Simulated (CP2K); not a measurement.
# GaP (P6_3mc) in CP2K: a series of runs

The runs below take GaP through band structure, with PBE, LDA, PBEsol.

Program: CP2K 2026.2. These are calculated values, not measurements. Logs are shortened: lines on timing, memory, paths and dates and some standing lists are left out, and cuts for length are marked.

### Step 1. The crystal as given

Symmetry: P6_3mc, No. 186, hexagonal system. The conventional cell has a = 3.842 Å, b = 3.842 Å, c = 6.333 Å, α = 90.00°, β = 90.00°, γ = 120.00°. Ga (site symmetry 3m) has 4 P at 2.36 to 2.37 Å as nearest neighbours. P (site symmetry 3m) is surrounded by 4 Ga at 2.36 to 2.37 Å.

Measurements of this composition are mostly on another form, of space group No. 216.

### Step 2. Band structure, PBE

Input file gap_bands.inp:

```
&GLOBAL
  PROJECT gap_bands
  RUN_TYPE ENERGY_FORCE
  PRINT_LEVEL LOW
&END GLOBAL
&FORCE_EVAL
  METHOD QS
  STRESS_TENSOR ANALYTICAL
  &DFT
    BASIS_SET_FILE_NAME BASIS_MOLOPT_UZH
    POTENTIAL_FILE_NAME POTENTIAL_UZH
    &MGRID
      CUTOFF 450
      REL_CUTOFF 60
      NGRIDS 5
    &END MGRID
    &QS
      METHOD GPW
      EPS_DEFAULT 1.0E-10
    &END QS
    &KPOINTS
      SCHEME MONKHORST-PACK 8 8 4
      GAMMA_CENTERED T
      SYMMETRY T
      SYMMETRY_BACKEND SPGLIB
    &END KPOINTS
    &SCF
      SCF_GUESS ATOMIC
      EPS_SCF 1.0E-6
      MAX_SCF 100
      ADDED_MOS 14
      CHOLESKY OFF
      EPS_EIGVAL 1.0E-7
      &DIAGONALIZATION ON
        ALGORITHM STANDARD
      &END DIAGONALIZATION
      &MIXING ON
        METHOD BROYDEN_MIXING
        ALPHA 0.4
        BETA 1.5
        NBUFFER 8
      &END MIXING
      &SMEAR ON
        METHOD FERMI_DIRAC
        ELECTRONIC_TEMPERATURE 580.23
      &END SMEAR
    &END SCF
    &XC
      &XC_FUNCTIONAL
        &GGA_X_PBE
        &END GGA_X_PBE
        &GGA_C_PBE
        &END GGA_C_PBE
      &END XC_FUNCTIONAL
    &END XC
    &PRINT
      &KPOINTS ON
      &END KPOINTS
      &MULLIKEN ON
      &END MULLIKEN
      &MO ON
        ENERGIES T
        OCCUPATION_NUMBERS T
        &EACH
          QS_SCF 0
        &END EACH
        ADD_LAST NUMERIC
      &END MO
      &LOWDIN ON
      &END LOWDIN
      &HIRSHFELD ON
        SHAPE_FUNCTION DENSITY
      &END HIRSHFELD
      &BAND_STRUCTURE
        FILE_NAME bands.bs
        ADDED_MOS 6
        &KPOINT_SET
          UNITS B_VECTOR
          NPOINTS 6
          SPECIAL_POINT GAMMA 0.00000000 0.00000000 0.00000000
          SPECIAL_POINT M 0.50000000 0.00000000 0.00000000
          SPECIAL_POINT K 0.33333333 0.33333333 0.00000000
          SPECIAL_POINT GAMMA 0.00000000 0.00000000 0.00000000
          SPECIAL_POINT A 0.00000000 0.00000000 0.50000000
          SPECIAL_POINT L 0.50000000 0.00000000 0.50000000
          SPECIAL_POINT H 0.33333333 0.33333333 0.50000000
          SPECIAL_POINT A 0.00000000 0.00000000 0.50000000
        &END KPOINT_SET
        &KPOINT_SET
          UNITS B_VECTOR
          NPOINTS 6
          SPECIAL_POINT L 0.50000000 0.00000000 0.50000000
          SPECIAL_POINT M 0.50000000 0.00000000 0.00000000
        &END KPOINT_SET
        &KPOINT_SET
          UNITS B_VECTOR
          NPOINTS 6
          SPECIAL_POINT K 0.33333333 0.33333333 0.00000000
          SPECIAL_POINT H 0.33333333 0.33333333 0.50000000
        &END KPOINT_SET
      &END BAND_STRUCTURE
    &END PRINT
  &END DFT
  &SUBSYS
    &CELL
      A 3.8417188846 0.0000000000 0.0000000000
      B -1.9208594423 3.3270261483 0.0000000000
      C 0.0000000000 0.0000000000 6.3329327300
      PERIODIC XYZ
    &END CELL
    &COORD
      Ga  -0.0000000002 2.2180174323 0.0003450815
      Ga  1.9208594425 1.1090087160 3.1668114465
      P   -0.0000000002 2.2180174323 2.3681717595
      P   1.9208594425 1.1090087160 5.5346381245
    &END COORD
    &KIND Ga
      BASIS_SET TZVP-MOLOPT-PBE-GTH-q13
      POTENTIAL GTH-PBE-q13
    &END KIND
    &KIND P
      BASIS_SET TZVP-MOLOPT-PBE-GTH-q5
      POTENTIAL GTH-PBE-q5
    &END KIND
    &PRINT
      &ATOMIC_COORDINATES ON
      &END ATOMIC_COORDINATES
      &CELL ON
      &END CELL
    &END PRINT
  &END SUBSYS
  &PRINT
    &FORCES ON
    &END FORCES
    &STRESS_TENSOR ON
    &END STRESS_TENSOR
  &END PRINT
&END FORCE_EVAL
```

Potentials or basis: POTENTIAL_UZH Ga GTH-PBE-q13, P GTH-PBE-q5; TZVP-MOLOPT-PBE-GTH basis.

Command:

```console
> OMP_NUM_THREADS=2 cp2k.psmp -i gap_bands.inp -o gap_bands.out
```

gap_bands.out:

```text

 CP2K| version string:                                       CP2K version 2026.2
 CP2K| Input file name                                             gap_bands.inp

 GLOBAL| Force Environment number                                              1
 GLOBAL| Basis set file name                                    BASIS_MOLOPT_UZH
 GLOBAL| Potential file name                                       POTENTIAL_UZH
 GLOBAL| MM Potential file name                                     MM_POTENTIAL
 GLOBAL| Coordinate file name                                      __STD_INPUT__
 GLOBAL| Method name                                                        CP2K
 GLOBAL| Project name                                                  gap_bands
 GLOBAL| Run type                                                   ENERGY_FORCE
 GLOBAL| FFT library                                                       FFTW3
[... 5 lines left out ...]
 GLOBAL| Global print level                                                  LOW
 GLOBAL| Total number of message passing processes                             1
 GLOBAL| Number of threads for this process                                    2
 GLOBAL| CPU model name                                                  UNKNOWN

 CELL| Volume [angstrom^3]:                                            80.944375
 CELL| Vector a [angstrom]:       3.842     0.000     0.000   |a| =     3.841719
 CELL| Vector b [angstrom]:      -1.921     3.327     0.000   |b| =     3.841719
 CELL| Vector c [angstrom]:       0.000     0.000     6.333   |c| =     6.332933
 CELL| Angle (b,c), alpha [degree]:                                    90.000000
 CELL| Angle (a,c), beta  [degree]:                                    90.000000
 CELL| Angle (a,b), gamma [degree]:                                   120.000000
 CELL| Numerically orthorhombic:                                              NO
 CELL| Periodicity                                                           XYZ

 CELL_REF| Volume [angstrom^3]:                                        80.944375
 CELL_REF| Vector a [angstrom     3.842     0.000     0.000   |a| =     3.841719
 CELL_REF| Vector b [angstrom    -1.921     3.327     0.000   |b| =     3.841719
 CELL_REF| Vector c [angstrom     0.000     0.000     6.333   |c| =     6.332933
 CELL_REF| Angle (b,c), alpha [degree]:                                90.000000
 CELL_REF| Angle (a,c), beta  [degree]:                                90.000000
 CELL_REF| Angle (a,b), gamma [degree]:                               120.000000
 CELL_REF| Numerically orthorhombic:                                          NO
 CELL_REF| Periodicity                                                       XYZ
[... 10 lines left out ...]

  Total number of            - Atomic kinds:                                   2
                             - Atoms:                                          4
                             - Shell sets:                                     4
                             - Shells:                                        34
                             - Primitive Cartesian functions:                 20
                             - Cartesian basis functions:                    116
                             - Spherical basis functions:                    102

  Maximum angular momentum of- Orbital basis functions:                        3
                             - Local part of the GTH pseudopotential:          0
                             - Non-local part of the GTH pseudopotential:      4

 MODULE QUICKSTEP: ATOMIC COORDINATES IN ANGSTROM

   Atom Kind Element         X             Y             Z       Z(eff)     Mass
      1    1 Ga   31     -0.000000      2.218017      0.000345  13.0000  69.7230
      2    1 Ga   31      1.920859      1.109009      3.166811  13.0000  69.7230
      3    2 P    15     -0.000000      2.218017      2.368172   5.0000  30.9738
      4    2 P    15      1.920859      1.109009      5.534638   5.0000  30.9738

 SCF PARAMETERS         Density guess:                                    ATOMIC
                        --------------------------------------------------------
                        max_scf:                                             100
[... 7 lines left out ...]
                        --------------------------------------------------------
                        level_shift [a.u.]:                             0.000000
                        added MOs                                        14    0
                        --------------------------------------------------------
                        Mixing method:                            BROYDEN_MIXING
                                                charge density mixing in g-space
[... 75 lines left out ...]
    10 Broy./Diag. 0.40E+00    4.3     0.00005290      -162.4329282902 -3.20E-04
    11 Broy./Diag. 0.40E+00    4.3     0.00006554      -162.4325332853  3.95E-04
    12 Broy./Diag. 0.40E+00    4.3     0.00000798      -162.4324095970  1.24E-04
    13 Broy./Diag. 0.40E+00    4.3     0.00000465      -162.4323655699  4.40E-05
    14 Broy./Diag. 0.40E+00    4.3     0.00000085      -162.4323645695  1.00E-06

  *** SCF run converged in    14 steps ***

  Electronic density on regular grids:        -35.9999999306        0.0000000694
  Core density on regular grids:               35.9999999966       -0.0000000034
  Total charge density on r-space grids:        0.0000000660
  Total charge density g-space grids:           0.0000000660

  Overlap energy of the core charge distribution:               0.00000000092630
  Self energy of the core charge distribution:               -227.37982056573898
  Core Hamiltonian energy:                                     65.60410112356894
  Hartree energy:                                              23.15946849621582
  Exchange-correlation energy:                                -23.81611362362510
  Electronic entropic energy:                                  -0.00000000088173
  Fermi energy:                                                 0.19996402217539

  Total energy:                                              -162.43236456953480
  Total energy (extrapolated to T->0):                       -162.43236456909392

 MO| EIGENVALUES AND OCCUPATION NUMBERS FOR K POINT 1
 MO|
 MO|  Index      Eigenvalue [a.u.]        Eigenvalue [eV]             Occupation
 MO|      1              -0.370288             -10.076053               2.000000
 MO|      2              -0.369972             -10.067447               2.000000
 MO|      3              -0.365723              -9.951825               2.000000
 MO|      4              -0.365328              -9.941092               2.000000
 MO|      5              -0.364996              -9.932049               2.000000
 MO|      6              -0.364841              -9.927837               2.000000
[... 530 lines left out ...]
 MO|     31               0.648947              17.658736               0.000000
 MO|     32               0.670382              18.242028               0.000000
 MO| Sum:                                                              36.000000
 MO| E(Fermi):            0.199964 a.u.          5.441298 eV
 MO| Band gap:            0.183425 a.u.          4.991258 eV

 [... the levels of further k-points ...]

 !-----------------------------------------------------------------------------!
                     Mulliken Population Analysis

 #  Atom  Element  Kind  Atomic population                           Net charge
       1     Ga       1         12.599533                              0.400467
       2     Ga       1         12.596606                              0.403394
       3     P        2          5.402283                             -0.402283
       4     P        2          5.401578                             -0.401578
 # Total charge                             36.000000                  0.000000

 !-----------------------------------------------------------------------------!

 !-----------------------------------------------------------------------------!
                           Hirshfeld Charges

  #Atom  Element  Kind  Ref Charge     Population                    Net charge
      1       Ga     1      13.000         12.837                         0.163
      2       Ga     1      13.000         12.837                         0.163
      3       P      2       5.000          5.163                        -0.163
      4       P      2       5.000          5.163                        -0.163

  Total Charge                                                           -0.000
 !-----------------------------------------------------------------------------!

 LOWDIN POPULATION ANALYSIS

 #  Atom  Element  Kind  Atomic population                           Net charge
       1     Ga       1         13.827967                             -0.827967
       2     Ga       1         13.822130                             -0.822130
       3     P        2          4.175416                              0.824584
       4     P        2          4.174486                              0.825514
 # Total charge                             36.000000                  0.000000

 KPOINTS| Band Structure Calculation
 KPOINTS| Number of k-point sets                                               3
 KPOINTS| Number of added MOs/bands                                            6
 KPOINTS| Number of k-points in set    1                                      43
 KPOINTS| In units of b-vector [2pi/Bohr]
 KPOINTS| Special point     1       GAMMA     0.000000     0.000000     0.000000
 KPOINTS| Special point     2           M     0.500000     0.000000     0.000000
 KPOINTS| Special point     3           K     0.333333     0.333333     0.000000
 KPOINTS| Special point     4       GAMMA     0.000000     0.000000     0.000000
 KPOINTS| Special point     5           A     0.000000     0.000000     0.500000
 KPOINTS| Special point     6           L     0.500000     0.000000     0.500000
 KPOINTS| Special point     7           H     0.333333     0.333333     0.500000
 KPOINTS| Special point     8           A     0.000000     0.000000     0.500000
 KPOINTS| Number of k-points in set    2                                       7
 KPOINTS| In units of b-vector [2pi/Bohr]
 KPOINTS| Special point     1           L     0.500000     0.000000     0.500000
 KPOINTS| Special point     2           M     0.500000     0.000000     0.000000
 KPOINTS| Number of k-points in set    3                                       7
 KPOINTS| In units of b-vector [2pi/Bohr]
 KPOINTS| Special point     1           K     0.333333     0.333333     0.000000
 KPOINTS| Special point     2           H     0.333333     0.333333     0.500000

 ENERGY| Total FORCE_EVAL ( QS ) energy [hartree]           -162.432375446966631

 FORCES| Atomic forces [hartree/bohr]
 FORCES|   Atom     x               y               z               |f|
 FORCES|      1 -4.66228007E-06  2.71680254E-06  1.15829182E-03   1.15830439E-03
 FORCES|      2  4.69012058E-06 -2.73990514E-06 -5.60112872E-03   5.60113136E-03
 FORCES|      3 -8.90052215E-06  5.11305772E-06 -7.63426121E-05   7.70295857E-05
 FORCES|      4  8.90341432E-06 -5.10773411E-06 -1.27427484E-04   1.27840226E-04
 FORCES| Sum     3.07326769E-08 -1.77789856E-08 -4.64660699E-03
 FORCES| Total atomic force                                       4.64660699E-03

 STRESS| Analytical stress tensor [bar]
 STRESS|                        x                   y                   z
 STRESS|      x        2.89532067745E+04  -6.74933070076E+01  -7.34018452587E-03
 STRESS|      y       -6.74933070076E+01   2.88757295570E+04   6.03797036228E-03
 STRESS|      z       -7.34018452587E-03   6.03797036228E-03   3.32189498471E+04
 STRESS| 1/3 Trace                                             3.03492953928E+04
 STRESS| Determinant                                           2.77723845589E+13

 STRESS| Eigenvectors and eigenvalues of the analytical stress tensor [bar]
 STRESS|                        1                   2                   3
 STRESS| Eigenvalues   2.88366476909E+04   2.89922886405E+04   3.32189498471E+04
 STRESS|      x           0.501101508204      0.865388513024     -0.000001743153
 STRESS|      y           0.865388513025     -0.501101508202      0.000001417294
 STRESS|      z          -0.000000353014      0.000002218713      0.999999999997
```

Wall time 74 s (2 threads of Arm Neoverse N1, shared host); peak memory 0.47 GiB.

Results:

| Quantity | Value |
| --- | --- |
| Free energy | -4420.0097 eV |
| Pressure | 3.0 GPa |
| Band gap on the k mesh | 1.36 eV, direct |
| Band gap along the path | 1.36 eV, direct |
| Mulliken charges | Ga +0.40; P -0.40 e |
| Hirshfeld charges | Ga +0.16; P -0.16 e |

Stress tensor (GPa, compression positive):
```
 2.90 -0.01  0.00
-0.01  2.89  0.00
 0.00  0.00  3.32
```

Levels at the corners of the path, in eV from the valence-band top:
```csv
point,band 16,band 17,band 18,band 19,band 20,band 21
Γ,-0.18,0.00,0.00,1.36,1.78,3.67
M,-2.77,-2.48,-1.22,1.54,2.88,3.86
K,-3.14,-3.14,-2.89,2.26,4.99,4.99
Γ,-0.18,0.00,0.00,1.36,1.78,3.67
A,-0.71,-0.71,-0.71,2.13,2.14,4.45
L,-2.20,-2.12,-2.12,1.70,1.70,3.07
H,-3.98,-1.76,-1.76,2.49,2.49,4.88
A,-0.71,-0.71,-0.71,2.13,2.14,4.45
L,-2.20,-2.12,-2.12,1.70,1.70,3.07
M,-2.77,-2.48,-1.22,1.54,2.88,3.86
K,-3.14,-3.14,-2.89,2.26,4.99,4.99
H,-3.98,-1.76,-1.76,2.49,2.49,4.88
```

Caveat: Mulliken charges move with the basis; the basis of atomic orbitals isn't converged, which shifts pressures, moduli and gaps.

(Part 1 of 2 ends here.)
